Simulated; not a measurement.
# Phonons of CsI (Fm-3m)

```
Cs I
1.0
     0.00000    3.81880    3.81880
     3.81880    0.00000    3.81880
     3.81880    3.81880    0.00000
Cs I
1 1
Direct
  0.00000 0.00000 0.00000
  0.50000 0.50000 0.50000
```

Computed, not measured; unless marked otherwise by PBEsol, all-electron LAPW, scalar-relativistic. k mesh 6×6×6, fixed occupations, basis error target 1 meV/atom. The cell was relaxed by PAW under this functional, which moved its volume by -6 % from the database entry's. The structure is one entry of a database and needn't be the stable phase.

Atoms are displaced by 0.01 Å in the smallest supercells that hold the wave vectors of a 2×2×2 mesh. Negative values stand for unstable modes. The zone centre has no LO-TO term.

(1) What are the phonon energies at the solved wave vectors, in meV?

(2) Is the structure dynamically stable at these wave vectors?

(3) How do the optical zone-centre modes decompose, and which are active?

(4) How well do frozen-core PAW files reproduce these all-electron values?

(5) The cell is scaled evenly to 108.039 and 114.722 Å³ (from 111.381), with free atoms relaxed and the shape held. What are the mode Grüneisen parameters γ = −d ln ω/d ln V?

(6) Linear response on PAW files adds the field. What are the dielectric tensor, the Born charges and the LO shift?

## Answers

(1) 

| q | point | modes (meV) |
| --- | --- | --- |
| 0.000 0.000 0.000 | Gamma | 7.67 (×3) |
| 0.500 0.000 0.000 | L | 5.58 (×2), 5.95 (×2), 7.34, 8.05 |
| 0.500 0.500 0.000 | X | 2.34 (×2), 4.40, 7.81 (×2), 7.97 |

(2) Yes, no mode is unstable there, though one zone-boundary mode is very soft; wave vectors off this mesh aren't tested.

(3) Point group m-3m: Γ_opt = T1u.

```json
{"label": "T1u", "meV": "7.67", "activity": "IR", "mostly": "I (51 %)"}
```

(4) With a cutoff of 420 eV and displacements of 0.0025 Å, the r.m.s. difference over the modes is 0.0 cm⁻¹; the largest difference is 64.8 (PAW) against 64.9 cm⁻¹ (LAPW).

(5) For the highest mode, 67.8 cm⁻¹ in the small cell and 62.3 in the large one give γ ≈ 1.41. From the change of the dynamical matrix on each mode:

```
point  cm⁻¹      γ
Gamma  61.9   2.60
    L  45.0   2.50
    L  48.0   2.41
    L  59.2   1.42
    L  64.9   1.43
    X  18.9  -2.67
    X  35.5  -1.41
    X  63.0   2.81
    X  64.2   2.98
```

Weighted by the modes' heat capacities at 300 K, the mean on this mesh is 1.42; it moves with the q mesh, and a coarse one overweights the zone boundary. Rows under −0.05 (2 here) are modes that soften under compression and pull towards negative thermal expansion.

(6) ε∞ = (2.87, 2.87, 2.87) along x, y, z with local fields. Born charges (xx, yy, zz): Cs1 (1.22, 1.22, 1.22); I2 (-1.22, -1.22, -1.22). The highest zone-centre mode lies at 61.8 cm⁻¹ without the macroscopic field and at 85.7 cm⁻¹ with it, for q along x. Lyddane-Sachs-Teller then gives ε₀ = ε∞ (ω_LO/ω_TO)² = 5.52. With the ions free to follow the field, the program's ε₀ is (5.52, 5.52, 5.52).

Limits of these numbers: a very soft zone-boundary mode, near an instability or sensitive to the mesh; the frozen-core PAW files of the compared runs were fitted under PBE, their cores solved anew for this functional; semilocal gaps are low, and ε∞ tends to come out large.

Time and hardware: 3 of the runs behind this (PBEsol phonon) took 30 s to 3.9 min of wall time each, on one thread of Arm Neoverse V2. Launch command: `dft run input.yaml --threads 1 --pin off --max-ram 3072MiB --backend cpu --events-out ev --progress --plain --runs-dir out`. The hosts were shared with other jobs. The program was a development build.
